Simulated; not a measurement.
K2S under changes of volume

One of the cells (33.959 Å³/atom); the others are scaled copies at fixed shape and fractional positions:

```
CELL_PARAMETERS angstrom
0.00000 3.70694 3.70694
3.70694 0.00000 3.70694
3.70694 3.70694 0.00000
ATOMIC_POSITIONS crystal
K 0.25000 0.25000 0.25000
K 0.75000 0.75000 0.75000
S 0.00000 0.00000 0.00000
```

The cell is a database's computed one.

- Program: an electronic-structure code
- Functional: LDA
- Potentials or basis: all-electron LAPW, scalar-relativistic
- Cutoff: 119 eV (chosen from the basis error)
- Basis error allowed: 0.002 eV/atom
- k mesh: 6 × 6 × 6
- Occupations: fermi-dirac, width 0.05 eV
- Spin: no spin polarisation

```csv
volume (Å³/atom),energy over the lowest point (meV/atom),pressure (GPa),gap on the mesh (eV)
31.921,0.00,-0.7,2.24
32.601,3.68,-1.1,2.19
33.280,9.01,-1.4,2.14
33.959,15.80,-1.8,2.10
34.638,23.89,-2.0,2.05
35.317,?,?,?
35.997,43.38,-2.5,1.97
```

What does the run at 35.317 Å³/atom give?

Energy over the lowest point 33.13 meV/atom; pressure -2.3 GPa; gap on the mesh 2.01 eV.

Worked out: A Birch-Murnaghan fit of order 3 (a polynomial in V^(-2/3)) to the other rows has its minimum at 30.99 Å³/atom, just outside them, with B0 = V·E''(V) = 24 GPa and B' = 4.6. It gives 33.12 meV/atom at 35.317 Å³/atom, against the run's 33.13, and -dE/dV = -2.3 GPa, against -2.3. A straight line through the other rows of the gap, of slope -2.25 eV per unit of ln V, gives 2.01 eV, against the run's 2.01.

Energies are extrapolated to zero smearing.

A mesh can miss the band edges.

Time and hardware: 7 timed runs behind this (LDA single point; inputs of 3 atoms) needed 1.7 to 1.8 s of wall time each (median 1.7 s), on 2 threads of Arm Neoverse V1. Launch command: `dft run input.yaml --threads 2 --pin off --max-ram 6144MiB --backend cpu --events-out ev --progress --plain --runs-dir out`. The hosts were shared with other jobs. The program was a development build.
